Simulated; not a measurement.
# Migration of Li in AlGaN2

Level of theory: DFT PBE, scalar-relativistic, plane waves, PAW. Run with 420 eV cutoff, 3×3×3 k-mesh, Gaussian smearing of 0.02 eV, no spin polarisation.

In a supercell of 16 host sites with charge +1, interstitial Li hops to an equivalent place, moving 3.13 Å between the relaxed ends. Climbing-image nudged elastic band at fixed cell with images 0 (start) to 4 (end), the path measured over all atoms, converged to 0.05 eV/Å; the order of the saddle wasn't checked, and the small cell leaves errors of about a tenth of an eV.

Start:

```xyz
17
Lattice="3.1683 -3.1683 4.4631 -3.1683 -3.1683 -4.4631 3.1683 3.1683 -4.4631" Properties=species:S:1:pos:R:3 pbc="T T T"
Al    1.5787   -1.5783    2.2234
Al    1.6012    1.5899   -2.2398
Al   -1.4988   -1.5783   -2.2968
Al    1.5104   -1.5783   -2.2969
Ga    0.0058   -0.0928   -4.3985
Ga    0.0058   -3.1451    0.0088
Ga    0.0058   -3.0640   -4.3985
Ga   -3.1624   -3.1798   -4.4543
N     4.7332   -0.0205   -1.1677
N     1.6151   -0.0205   -1.1678
N     1.5648    0.0321   -5.6308
N     1.6150   -3.1361   -1.1678
N     3.1741    1.5900   -3.2947
N     3.1740   -1.5784    1.1337
N     3.1741   -1.5783   -3.2633
N     0.0057   -1.5784   -3.2919
Li    3.1739   -1.5784   -1.0875
```

Atom 17 jumps to (4.758, -3.174, 1.088) Å.

**Question.** Give the energy along the band and the structure at its top.

**Answer.**
| image | path (Å) | E − E(0) (eV) | Li x (Å) | Li y (Å) | Li z (Å) | force on Li (eV/Å) |
| --- | --- | --- | --- | --- | --- | --- |
| 0 | 0.00 | 0.000 | 3.174 | -1.578 | -1.088 | 0.00 |
| 1 | 0.53 | 0.083 | 3.574 | -1.606 | -0.790 | 0.03 |
| 2 | 1.62 | -1.452 | 4.461 | -1.574 | -0.190 | 1.85 |
| 3 | 2.70 | -0.427 | 4.735 | -2.314 | 0.469 | 1.82 |
| 4 | 3.78 | 0.000 | 4.758 | -3.174 | 1.088 | 0.00 |

Barrier 0.08 eV. An image lies below the start, so the start isn't the lowest place along this path. Image 1:
```xyz
17
Lattice="3.1683 -3.1683 4.4631 -3.1683 -3.1683 -4.4631 3.1683 3.1683 -4.4631" Properties=species:S:1:pos:R:3 pbc="T T T"
Al    1.5684   -1.6030    2.2264
Al    1.5784    1.5647   -2.2430
Al   -1.4834   -1.6059   -2.3357
Al    1.6355   -1.6050   -2.1934
Ga   -0.0523   -0.1747   -4.3831
Ga   -0.0149   -3.1747    0.0139
Ga   -0.0486   -3.0324   -4.3879
Ga   -3.1816   -3.2027   -4.4495
N     4.7224   -0.0461   -1.1599
N     1.6023   -0.0114   -1.1388
N     1.5519    0.0052   -5.6214
N     1.6011   -3.1977   -1.1377
N     3.1571    1.5640   -3.2910
N     3.1595   -1.6040    1.1303
N     3.2087   -1.6048   -3.2729
N     0.0934   -1.6058   -3.2142
Li    3.5743   -1.6065   -0.7898
```

Cost: 1 run of about 10 core-minutes, on AMD EPYC 7R43 (Zen 3) (shared hosts).